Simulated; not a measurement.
SiO2 (P3_221) from a database of computed structures, relaxed with r2SCAN in a PAW code: the symmetry is P3_221 (No. 154, trigonal); a = 4.919 Å, c = 5.415 Å in the conventional setting, 12.61 Å³ an atom. Si has 4 O at 1.61–1.62 Å; O has 2 Si at 1.61–1.62 Å. It was then strained (isotropic on every length), atoms relaxed again within the symmetry left. Unstrained, HSE06 gives 7.785 eV (K → Γ, 6×6×4 mesh), and the band edges keep their places in every row. Stress is positive in compression. (Simulation; spin polarisation is off.)

Axes as in this cell:
```
CELL_PARAMETERS angstrom
4.91932 0.00000 0.00000
-2.45966 4.26026 0.00000
0.00000 0.00000 5.41528
ATOMIC_POSITIONS crystal
Si 0.00000 0.46884 0.33333
Si 0.53116 0.53116 0.00000
Si 0.46884 0.00000 0.66667
O 0.14389 0.73078 0.54891
O 0.58689 0.85611 0.88224
O 0.26922 0.41311 0.21557
O 0.41311 0.26922 0.78443
O 0.85611 0.58689 0.11776
O 0.73078 0.14389 0.45109
```

```csv
strain (%),ln(V/V₀),"ΔE_g, HSE06 (eV)","Δpressure, r2SCAN (GPa)"
-3.0,-0.0914,+0.326,+4.64
-2.0,-0.0606,+0.213,+2.81
+1.0,+0.0299,-0.100,-1.07
```

**Question.** Fit ΔE_g = a x + b x² to these rows by least squares, with x = ln(V/V₀).

**Answer.** The normal equations take Σx² = 1.292e-02, Σx³ = -9.594e-04, Σx⁴ = 8.407e-05, ΣxΔE = -4.569e-02 and Σx²ΔE = 3.416e-03, and give a = -3.40 eV, b = +1.8 eV; the largest residual is 0.000 eV. a is the volume deformation potential of this gap.

**Question.** Fit the change of pressure in the same way.

**Answer.** Δpressure = -39.1 x + (126) x² GPa. So B₀ = 39.1 GPa and B′ ≈ 2 × 126/39.1 = 6.4; two terms over so wide a range bias B₀ by a few per cent and B′ by more; the gap's pressure coefficient at zero is −a/B₀ = +87 meV/GPa, with HSE06's a and r2SCAN's B₀. With the axis ratios held, these aren't quite the hydrostatic values.

**Question.** Predict the withheld row at -1.0 % (x = -0.0302).

**Answer.** ΔE_g ≈ -3.40 × (-0.0302) + (1.8) × (-0.0302)² = +0.104 eV, and Δpressure ≈ +1.30 GPa. The runs give +0.104 eV and +1.27 GPa, off by 0.000 eV and -0.03 GPa.

The meshes of the hybrids are coarse, so their gaps aren't converged to the digits shown.

Wall times with 9 atoms in the input: r2SCAN single point (5 runs), 10 to 12 s each on 2 threads; HSE06 single point (5 runs), 53 to 63 s each on one NVIDIA H100 GPU, with 2 threads. They ran on 2 threads of AMD EPYC 7R13 (Zen 3), plus one NVIDIA H100 GPU for 5 of the runs. The times give a sense of scale, and aren't a controlled comparison. The hosts were shared with other jobs. The program was a development build.
